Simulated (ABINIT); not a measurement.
# HgS (F-43m) in ABINIT: further runs

Aim: see how the results for HgS move with the level of theory and the settings. Levels: LDA, LDA-Teter. Tasks: band structure.

Everything below comes from runs of ABINIT 10.8.3 (patched build). Logs are shortened: lines on timing, memory, paths and dates and some standing lists are left out, and cuts for length are marked. The log counts tension as positive stress, the text compression.

## Step 1: Starting point

Symmetry: F-43m, No. 216, cubic system. Conventional cell: a = 5.852 Å, b = 5.852 Å, c = 5.852 Å, α = 90.00°, β = 90.00°, γ = 90.00°. Hg (site symmetry -43m) has 4 S at 2.53 Å as nearest neighbours. S (site symmetry -43m) is surrounded by 4 Hg at 2.53 Å.

Measurements of this composition are mostly on another form, of space group No. 152.

## Step 2: Band structure, LDA

run.abi reads:

```
# Datasets: ground state, then fixed potential
ndtset 2

# Pseudopotentials
pp_dirpath "./"
pseudos "Hg.hgh, S.hgh"

# Structure
acell 3*1.0 Angstrom
rprim
     0.0000000000     2.9258500000     2.9258500000
     2.9258500000     0.0000000000     2.9258500000
     2.9258500000     2.9258500000     0.0000000000
ntypat 2
znucl 80 16
natom 2
typat 1 2
xred
     0.0000000000     0.0000000000     0.0000000000
     0.7500000000     0.7500000000     0.7500000000

# Plane-wave basis
ecut 28.0

# Exchange and correlation
ixc 7

# Bands and occupations
occopt 3
tsmear 0.05 eV

# SCF cycle
nstep 100

# Output
iomode 3
prtwf 0
prteig 0
prtebands 0
prtden1 1
prtvha1 1
prtvclmb1 1
prtpot1 1
prtelf1 1

# Dataset 1
kptopt1 1
ngkpt1 8 8 8
nshiftk1 1
shiftk1 0.0 0.0 0.0
nband1 8
tolvrs1 1.0e-10

# Dataset 2: bands along G-X-W-K-G-L-U-W-L-K
iscf2 -2
getden2 1
nband2 12
nbdbuf2 2
tolwfr2 1.0e-12
kptopt2 -9
ndivsm2 6
prteig2 1
prtvol2 -3
kptbounds2
     0.0000000000     0.0000000000     0.0000000000
     0.5000000000     0.0000000000     0.5000000000
     0.5000000000     0.2500000000     0.7500000000
     0.3750000000     0.3750000000     0.7500000000
     0.0000000000     0.0000000000     0.0000000000
     0.5000000000     0.5000000000     0.5000000000
     0.6250000000     0.2500000000     0.6250000000
     0.5000000000     0.2500000000     0.7500000000
     0.5000000000     0.5000000000     0.5000000000
     0.3750000000     0.3750000000     0.7500000000
```

Potentials or basis: HGH LDA.

Run with:

```bash
abinit run.abi > log 2>&1
```

run.abo:

```text
.Version 10.8.3 of ABINIT
 DATASET    1 : space group F-4 3 m (#216); Bravais cF (face-center cubic)
================================================================================
 Values of the parameters that define the memory need for DATASET  1.
     intxc =       0    ionmov =       0      iscf =       7    lmnmax =       6
     lnmax =       6     mgfft =      40  mpssoang =       3    mqgrid =    3001
     natom =       2  nloc_mem =       1    nspden =       1   nspinor =       1
    nsppol =       1      nsym =      24    n1xccc =       0    ntypat =       2
    occopt =       3   xclevel =       1
       mpw =        2413          nfft =       64000          nkpt =          29
================================================================================
================================================================================

 DATASET    2 : space group F-4 3 m (#216); Bravais cF (face-center cubic)
================================================================================
 Values of the parameters that define the memory need for DATASET  2.
     intxc =       0    ionmov =       0      iscf =      -2    lmnmax =       6
     lnmax =       6     mgfft =      40  mpssoang =       3    mqgrid =    3001
     natom =       2  nloc_mem =       1    nspden =       1   nspinor =       1
    nsppol =       1      nsym =      24    n1xccc =       0    ntypat =       2
    occopt =       3   xclevel =       1
       mpw =        2421          nfft =       64000          nkpt =         103
================================================================================
================================================================================

--------------------------------------------------------------------------------
------------- Echo of variables that govern the present computation ------------
--------------------------------------------------------------------------------
 -outvars: echo values of preprocessed input variables --------
            acell      1.8897261259E+00  1.8897261259E+00  1.8897261259E+00 Bohr
              amu      2.00590000E+02  3.20660000E+01
             ecut      2.80000000E+01 Hartree
           getden1          0
           getden2          1
             iscf1          7
             iscf2         -2
              ixc           7
           jdtset        1    2
           kptopt1          1
           kptopt2         -9
         kptrlatt        8    0    0      0    8    0      0    0    8
          kptrlen1     6.25541186E+01
          kptrlen2     3.00000000E+01
            natom           2
            nband1          8
            nband2         12
           nbdbuf1          0
           nbdbuf2          2
           ndtset           2
           ndivsm1          0
           ndivsm2          6
            ngfft          40      40      40
             nkpt1         29
             nkpt2        103
            nstep         100
             nsym          24
           ntypat           2
           occopt           3
        prtebands           0
           prteig1          0
           prteig2          1
           prtelf1          1
           prtelf2          0
           prtpot1          1
           prtpot2          0
         prtvclmb1          1
         prtvclmb2          0
           prtvha1          1
           prtvha2          0
           prtvol1          0
           prtvol2         -3
            prtwf           0
            rprim      0.0000000000E+00  2.9258500000E+00  2.9258500000E+00
                       2.9258500000E+00  0.0000000000E+00  2.9258500000E+00
                       2.9258500000E+00  2.9258500000E+00  0.0000000000E+00
           shiftk1     0.00000000E+00  0.00000000E+00  0.00000000E+00
           shiftk2     5.00000000E-01  5.00000000E-01  5.00000000E-01
          spgroup         216
           tolvrs1     1.00000000E-10
[... 227 lines left out ...]
         ecut(hartree)=     28.000   => boxcut(ratio)=   2.14758
--------------------------------------------------------------------------------

================================================================================
 Non-SCF case, kpt    1 (  0.00000  0.00000  0.00000), residuals and eigenvalues=
  3.03E-13  1.75E-13  2.69E-13  3.78E-13  2.44E-13  5.92E-13  1.40E-13  3.02E-13
  3.18E-13  4.18E-13  4.72E-12  4.32E-11
 -3.8878E-01  5.6873E-02  5.6873E-02  5.6873E-02  8.6799E-02  3.1538E-01
  3.1538E-01  3.1538E-01  4.4628E-01  4.8731E-01  4.8731E-01  5.7299E-01
 Non-SCF case, kpt    2 (  0.02941  0.00000  0.02941), residuals and eigenvalues=
  4.39E-13  3.30E-13  5.02E-13  3.69E-13  6.47E-13  2.82E-13  7.33E-13  8.15E-13
  6.50E-13  5.99E-13  1.89E-12  9.17E-08
 -3.8851E-01  5.0350E-02  5.6166E-02  5.6166E-02  9.3446E-02  3.1304E-01
  3.1640E-01  3.1640E-01  4.4916E-01  4.8264E-01  4.8767E-01  5.7397E-01
 Non-SCF case, kpt    3 (  0.05882  0.00000  0.05882), residuals and eigenvalues=
  6.23E-13  2.53E-13  5.35E-13  2.01E-13  5.19E-13  2.30E-13  7.22E-13  2.53E-13
  2.61E-13  1.90E-13  1.28E-12  1.18E-06
 -3.8769E-01  3.7722E-02  5.4098E-02  5.4098E-02  1.0643E-01  3.0661E-01
[... 487 lines left out ...]
  9.08E-13  6.48E-13  3.02E-13  7.55E-13  2.59E-13  5.97E-13  3.63E-13  7.27E-13
  4.29E-13  8.76E-13  9.63E-07  3.68E-06
 -3.4847E-01 -1.0571E-01 -3.3599E-02  1.0444E-02  2.1279E-01  2.7641E-01
  3.6495E-01  3.9417E-01  4.3619E-01  5.0247E-01  5.8067E-01  5.9218E-01
 Non-SCF case, kpt  102 (  0.38750  0.38750  0.72500), residuals and eigenvalues=
  2.26E-13  3.74E-13  8.71E-13  1.70E-13  8.85E-13  4.55E-13  7.62E-13  7.73E-13
  4.30E-13  2.74E-13  9.03E-08  2.45E-07
 -3.4740E-01 -1.0592E-01 -3.5754E-02  7.3974E-03  2.1231E-01  2.7025E-01
  3.7451E-01  4.0435E-01  4.2769E-01  5.0417E-01  5.8769E-01  5.9357E-01
 Non-SCF case, kpt  103 (  0.37500  0.37500  0.75000), residuals and eigenvalues=
  7.93E-13  2.65E-13  3.79E-13  5.17E-13  3.31E-13  1.77E-13  2.68E-13  3.83E-13
  4.39E-13  2.59E-13  2.13E-06  1.84E-06
 -3.4680E-01 -1.0660E-01 -3.4971E-02  4.8913E-03  2.1095E-01  2.6319E-01
  3.8216E-01  4.1235E-01  4.2504E-01  5.0942E-01  5.8889E-01  5.9226E-01

--- !ResultsGS
iteration_state: {dtset: 2, }
comment   : Summary of ground state results
lattice_vectors:
- [  0.0000000,   5.5290552,   5.5290552, ]
- [  5.5290552,   0.0000000,   5.5290552, ]
- [  5.5290552,   5.5290552,   0.0000000, ]
lattice_lengths: [   7.81926,    7.81926,    7.81926, ]
lattice_angles: [ 60.000,  60.000,  60.000, ] # degrees, (23, 13, 12)
lattice_volume:   3.3805142E+02
convergence: {deltae:  0.000E+00, res2:  0.000E+00, residm:  9.988E-13, diffor:  0.000E+00, }
etotal    :  -1.14750132E+01
entropy   :   0.00000000E+00
fermie    :   7.33591518E-02
cartesian_stress_tensor: null
pressure_GPa: null
xred      :
- [  0.0000E+00,   0.0000E+00,   0.0000E+00, Hg]
- [  7.5000E-01,   7.5000E-01,   7.5000E-01,  S]
cartesian_forces: null
force_length_stats: {min: null, max: null, mean: null, }
...

 Integrated electronic density in atomic spheres:
 ------------------------------------------------
 Atom  Sphere_radius  Integrated_density
    1        2.00000          0.41351161
    2        2.00000          3.77954452
================================================================================

 ----iterations are completed or convergence reached----

 Mean square residual over all n,k,spin=   48.905E-14; max=  99.877E-14
 reduced coordinates (array xred) for    2 atoms
       0.000000000000      0.000000000000      0.000000000000
       0.750000000000      0.750000000000      0.750000000000

 cartesian coordinates (angstrom) at end:
    1      0.00000000000000     0.00000000000000     0.00000000000000
    2      4.38877500000000     4.38877500000000     4.38877500000000
 length scales=  1.889726125908  1.889726125908  1.889726125908 bohr
              =  1.000000000000  1.000000000000  1.000000000000 angstroms
 Eigenvalues (hartree) for nkpt= 103  k points:
 kpt#   1, nband= 12, wtk=  1.00000, kpt=  0.0000  0.0000  0.0000 (reduced coord)
  -0.38878    0.05687    0.05687    0.05687    0.08680    0.31538    0.31538    0.31538
   0.44628    0.48731    0.48731    0.57299
 kpt#   2, nband= 12, wtk=  1.00000, kpt=  0.0294  0.0000  0.0294 (reduced coord)
  -0.38851    0.05035    0.05617    0.05617    0.09345    0.31304    0.31640    0.31640
   0.44916    0.48264    0.48767    0.57397
 kpt#   3, nband= 12, wtk=  1.00000, kpt=  0.0588  0.0000  0.0588 (reduced coord)
  -0.38769    0.03772    0.05410    0.05410    0.10643    0.30661    0.31940    0.31940
   0.45708    0.47065    0.48877    0.57700
 kpt#   4, nband= 12, wtk=  1.00000, kpt=  0.0882  0.0000  0.0882 (reduced coord)
  -0.38635    0.02380    0.05081    0.05081    0.12085    0.29744    0.32426    0.32426
   0.45445    0.46899    0.49059    0.58197
 kpt#   5, nband= 12, wtk=  1.00000, kpt=  0.1176  0.0000  0.1176 (reduced coord)
  -0.38449    0.00967    0.04651    0.04651    0.13549    0.28681    0.33079    0.33079
   0.43741    0.48270    0.49312    0.58847
 kpt#   6, nband= 12, wtk=  1.00000, kpt=  0.1471  0.0000  0.1471 (reduced coord)
  -0.38214   -0.00433    0.04145    0.04145    0.14981    0.27564    0.33879    0.33879
[... 278 lines left out ...]
  -0.35141   -0.10771   -0.02036    0.01755    0.20670    0.28693    0.35353    0.37119
   0.46112    0.50700    0.55474    0.57791
 kpt# 100, nband= 12, wtk=  1.00000, kpt=  0.4125  0.4125  0.6750 (reduced coord)
  -0.34986   -0.10632   -0.02835    0.01389    0.21128    0.28172    0.35747    0.38279
   0.44777    0.50365    0.56972    0.58613
 kpt# 101, nband= 12, wtk=  1.00000, kpt=  0.4000  0.4000  0.7000 (reduced coord)
  -0.34847   -0.10571   -0.03360    0.01044    0.21279    0.27641    0.36495    0.39417
   0.43619    0.50247    0.58067    0.59218
 kpt# 102, nband= 12, wtk=  1.00000, kpt=  0.3875  0.3875  0.7250 (reduced coord)
  -0.34740   -0.10592   -0.03575    0.00740    0.21231    0.27025    0.37451    0.40435
   0.42769    0.50417    0.58769    0.59357
 kpt# 103, nband= 12, wtk=  1.00000, kpt=  0.3750  0.3750  0.7500 (reduced coord)
  -0.34680   -0.10660   -0.03497    0.00489    0.21095    0.26319    0.38216    0.41235
   0.42504    0.50942    0.58889    0.59226

== END DATASET(S) ==============================================================
================================================================================

 -outvars: echo values of variables after computation  --------
            acell      1.8897261259E+00  1.8897261259E+00  1.8897261259E+00 Bohr
           etotal1    -1.1475013205E+01
            fcart1    -0.0000000000E+00 -0.0000000000E+00 -0.0000000000E+00
                      -0.0000000000E+00 -0.0000000000E+00 -0.0000000000E+00
            rprim      0.0000000000E+00  2.9258500000E+00  2.9258500000E+00
                       2.9258500000E+00  0.0000000000E+00  2.9258500000E+00
                       2.9258500000E+00  2.9258500000E+00  0.0000000000E+00
           strten1     7.2975853651E-04  7.2975853651E-04  7.2975853651E-04
                       0.0000000000E+00  0.0000000000E+00  0.0000000000E+00
           xangst      0.0000000000E+00  0.0000000000E+00  0.0000000000E+00
                       4.3887750000E+00  4.3887750000E+00  4.3887750000E+00
             xred      0.0000000000E+00  0.0000000000E+00  0.0000000000E+00
                       7.5000000000E-01  7.5000000000E-01  7.5000000000E-01
 Calculation completed.
```

Run time: 62 s. Hardware: 1 thread of Arm Neoverse V1, shared host; peak memory 0.11 GiB.

Results:

```
Free energy                                           : -312.2510 eV
Pressure                                              : -21.5 GPa
Band gap on the k mesh                                : 0.81 eV, direct
Band gap along the path                               : 0.81 eV, direct
Valence electrons inside the program's atomic spheres : Hg 0.41; S 3.78
```

Levels at the corners of the path, in eV from the valence-band top:
```csv
point,band 1,band 2,band 3,band 4,band 5,band 6,band 7,band 8,band 9
Γ,-12.13,0.00,0.00,0.00,0.81,7.03,7.03,7.03,10.60
X,-10.98,-4.58,-1.73,-1.73,3.84,3.99,9.61,11.17,11.17
W,-10.95,-4.41,-2.24,-2.11,5.16,5.85,7.76,8.48,11.41
K,-10.98,-4.45,-2.50,-1.41,4.19,5.61,8.85,9.67,10.02
Γ,-12.13,0.00,0.00,0.00,0.81,7.03,7.03,7.03,10.60
L,-11.27,-4.70,-0.67,-0.67,2.69,7.46,7.46,8.01,11.23
U,-10.98,-4.45,-2.50,-1.41,4.19,5.61,8.85,9.67,10.02
W,-10.95,-4.41,-2.24,-2.11,5.16,5.85,7.76,8.48,11.41
L,-11.27,-4.70,-0.67,-0.67,2.69,7.46,7.46,8.01,11.23
K,-10.98,-4.45,-2.50,-1.41,4.19,5.61,8.85,9.67,10.02
```

Caveat: so large a pressure means that the cell lies far from this level's equilibrium, or that cutoff or potentials fall short; spin-orbit coupling is left out, which moves the levels of the heavy elements; HGH potentials are hard and often keep d shells in the core, so these values are rough.

(Part 1 of 2 ends here.)
